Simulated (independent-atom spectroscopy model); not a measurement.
K₂PtI₆: photoelectron survey

Material: K₂PtI₆, density 4.91 g/cm³ (from a DFT-relaxed cell). Simulated without chemical shifts from Dirac-Slater cross sections, dipole angular factors and TPP-2M paths; analyser transmission is flat. The TPP-2M gap parameter is set to 0, which shortens the paths if the solid is an insulator. Listed are full shells bound by more than 14 eV, with kinetic energy above 150 eV and area above 1 % of the strongest (a doublet is listed only if both partners pass the cuts on binding and kinetic energy, and then whole if its stronger partner passes 1 %); Auger lines and the 2s levels of N, O and F are left out, and shallow levels are bands in real solids.

Conditions: photon energy 1486.7 eV, 90° between source and analyser.

```csv
binding energy (eV),assignment,relative intensity
48.9,I 4d5/2,18.9
50.6,I 4d3/2,13.2
51.7,Pt 5p3/2,1.4
65.3,Pt 5p1/2,0.60
71.2,Pt 4f7/2,10.4
74.5,Pt 4f5/2,8.2
123.0,I 4p,26.6
186.0,I 4s,7.7
294.6,K 2p3/2,5.8
297.3,K 2p1/2,3.0
314.6,Pt 4d5/2,12.3
331.6,Pt 4d3/2,8.2
378.6,K 2s,5.5
519.4,Pt 4p3/2,5.7
609.1,Pt 4p1/2,2.0
619.3,I 3d5/2,100.0
630.8,I 3d3/2,68.4
725.4,Pt 4s,1.7
875.0,I 3p3/2,45.1
931.0,I 3p1/2,19.9
1072.0,I 3s,12.7
```
